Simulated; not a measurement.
# Two runs on B2Ru

The cell is COD entry 1510818, as deposited and not checked against the literature; nothing was relaxed.

First run: DFT, PBE, PAW with the program's default frozen-core files, scalar-relativistic.

Command: `dft run input.yaml --threads 2 --pin off --max-ram 6144MiB --backend cpu --events-out ev --progress --plain --runs-dir out` The run took about 27 s on 2 threads of a shared machine.

```yaml
crystal:
  lattice:
    - [2.865, 0.0, 0.0]
    - [0.0, 4.645, 0.0]
    - [0.0, 0.0, 4.045]
  atoms:
    - { symbol: B, position: [0.0, 0.809, 0.361] }
    - { symbol: B, position: [0.0, 0.191, 0.361] }
    - { symbol: B, position: [0.5, 0.309, 0.639] }
    - { symbol: B, position: [0.5, 0.691, 0.639] }
    - { symbol: Ru, position: [0.0, 0.0, 0.8492] }
    - { symbol: Ru, position: [0.5, 0.5, 0.1508] }
kpoints:
  mp_grid: { grid: [10, 6, 7] }
  band_path:
    path:
      - [0.0, 0.0, 0.0]
      - [0.5, 0.0, 0.0]
      - [0.5, 0.5, 0.0]
      - [0.0, 0.5, 0.0]
      - [0.0, 0.0, 0.0]
      - [0.0, 0.0, 0.5]
      - [0.5, 0.0, 0.5]
      - [0.5, 0.5, 0.5]
      - [0.0, 0.5, 0.5]
    npoints: 14
scf:
  occupations: { method: fermi_dirac, width: 0.03 }
hamiltonian:
  xc: pbe
  pseudopotentials: { kind: paw }
output:
  forces: true
  stress: true
  eigenvalues: true
  efg: { contact_densities: true }
  populations: true
  bader: true
  dos: { projected: true, de: 0.2, e_range: [-14, 8] }
  write_density: true
  write_potential: true
  elf: true
  volumetric_format: npy
```

Result: converged; pressure 1.87 GPa; largest force 0.443 eV/Å; no gap on the k mesh; 6 SCF iterations.

A second input differs as follows:

```diff
@@ -27,4 +27,5 @@
 scf:
   occupations: { method: fermi_dirac, width: 0.03 }
+  max_iter: 75
 hamiltonian:
   xc: pbe
@@ -36,9 +37,5 @@
   efg: { contact_densities: true }
   populations: true
-  bader: true
-  dos: { projected: true, de: 0.2, e_range: [-14, 8] }
-  write_density: true
-  write_potential: true
-  elf: true
-  volumetric_format: npy
+basis:
+  ecutwfc: "120 eV"
```

Task: What is wrong with it, and what does the program do?

Result: The fault is a cutoff far too low. The run converged; energy at zero smearing +38919.9 meV/atom from the first run; pressure 60.4 GPa; largest force 4.558 eV/Å; no gap on the k mesh; 9 SCF iterations. Such numbers aren't properties of the crystal. The log ends:
```
     1      B      3.1874
     2      B      3.1874
     3      B      3.1874
     4     Ru     15.5379
     5     Ru     15.5379
  spilling = 0.003967 (of n_electrons = 44.000000)
```
